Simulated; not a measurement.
**Structures of CaCd2As2: which is lowest?**

Plane-wave DFT with scalar-relativistic PAW potentials, cutoff 420 eV, Γ-centred meshes chosen by cell and gap, Gaussian smearing with energies taken to zero width. Every cell was relaxed (cell and atoms) in a run of its own, within the symmetry of its start. Functional: PBEsol.

Relaxed structures (starts from databases or built by putting these elements on another compound's sites):
A. I4/mmm, 5 atoms in the computed cell, a = 4.158 Å, c = 13.313 Å; sites (symmetry × multiplicity) Ca 4/mmm × 2, Cd -4m2 × 4, As 4mm × 4; start: built
B. P-3m1, 5 atoms in the computed cell, a = 4.371 Å, c = 7.084 Å; sites (symmetry × multiplicity) Ca -3m. × 1, Cd 3m. × 2, As 3m. × 2; start: database

Rank them by energy. Could pressure change the order?

| structure | group | E − E(lowest) (meV/atom) | V (Å³/atom) | gap on mesh (eV) |
| --- | --- | --- | --- | --- |
| B | P-3m1 | 0.0 | 23.44 | 0.27 |
| A | I4/mmm | 174 | 23.01 | 0.00 |

B is lowest, 174 meV/atom under A. The two lowest differ in volume by under 3 %, too little for a first-order estimate of what pressure does to that pair (other pairs aren't weighed here); with rigid cells even 3 % in favour of the higher one would need about 40 GPa. Other structures may lie lower than all of these, and vibrations aren't counted.

Cost: of two timed runs behind this (PBEsol cell relaxation; inputs of 5 atoms), the shorter took 83 s of wall time and the longer 3 min, on one thread of Arm Neoverse V1 or Intel Xeon 6975P-C (Granite Rapids). Launch command: `dft run input.yaml --threads 1 --pin off --max-ram 2560MiB --backend cpu --events-out ev --progress --plain --runs-dir out`. The hosts were shared, and the program was a development build.
